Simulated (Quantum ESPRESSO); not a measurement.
Input of a Quantum ESPRESSO 7.5 run:

Contents of pw.in:

```
&CONTROL
  calculation = 'scf'
  prefix = 'pwscf'
  outdir = './tmp'
  pseudo_dir = './pseudo'
  tprnfor = .true.
  tstress = .true.
  disk_io = 'nowf'
/
&SYSTEM
  ibrav = 0
  nat = 4
  ntyp = 2
  ecutwfc = 60
  ecutrho = 440
  nbnd = 32
  occupations = 'smearing'
  smearing = 'fd'
  degauss = 0.00367493
/
&ELECTRONS
  conv_thr = 8d-10
  electron_maxstep = 120
  mixing_beta = 0.5
/
ATOMIC_SPECIES
Te   127.6000 Te_pbe_v1.uspp.F.UPF
Rh   102.9055 Rh_ONCV_PBE-1.0.oncvpsp.upf
CELL_PARAMETERS angstrom
   3.9900000000    0.0000000000    0.0000000000
  -1.9950000000    3.4554413611    0.0000000000
   0.0000000000    0.0000000000    5.6600000000
ATOMIC_POSITIONS crystal
Te     0.6666666667    0.3333333333    0.7500000000
Te     0.3333333333    0.6666666667    0.2500000000
Rh     0.0000000000    0.0000000000    0.5000000000
Rh     0.0000000000    0.0000000000    0.0000000000
K_POINTS automatic
8 8 5 0 0 0
```

Potentials or basis: SSSP 1.3 efficiency PBE.

Command:

```bash
$ OMP_NUM_THREADS=2 pw.x -in pw.in > pw.out
```

Estimate the pressure.

7.3 GPa.

Predict the band gap on the k mesh.

none (metal or under the smearing width).

Stress tensor (GPa, compression positive):
```
7.84 0.00 0.00
0.00 7.84 0.00
0.00 0.00 6.19
```

The run has no spin-orbit coupling, so splittings on Te are missing.

Run time: the PBE single point behind this (4 atoms in its input) took 2 min of wall time on 2 threads of Arm Neoverse V1. The host was shared with other jobs.
